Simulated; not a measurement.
Crystal: Ag2S.

```
Ag S
1.0
     0.00000    3.12399    3.12399
     3.12399    0.00000    3.12399
     3.12399    3.12399    0.00000
Ag S
2 1
Direct
  0.25000 0.25000 0.25000
  0.75000 0.75000 0.75000
  0.00000 0.00000 0.00000
```

The cell is a database's computed one.

Program: an electronic-structure code. Alike in all runs: level PBE; potentials or basis built-in PAW; cell as given; cutoff (eV) 420. Hardware: 2 threads of Intel(R) Xeon(R) Platinum 8488C (Sapphire Rapids), on a shared host.

Order these runs on this cell by their wall time, lowest first.
A. task single point; spin off; k mesh 7 × 7 × 7; smearing gaussian 0.011 eV
B. task band structure; spin off; k mesh 7 × 7 × 7; smearing fermi-dirac 0.05 eV; points for each segment of the path 14
C. task band structure; spin SOC, no magnetisation; k mesh 5 × 5 × 5; smearing fermi-dirac 0.05 eV; points for each segment of the path 14

A (0.65 s), B (2.1 s), C (23 s).
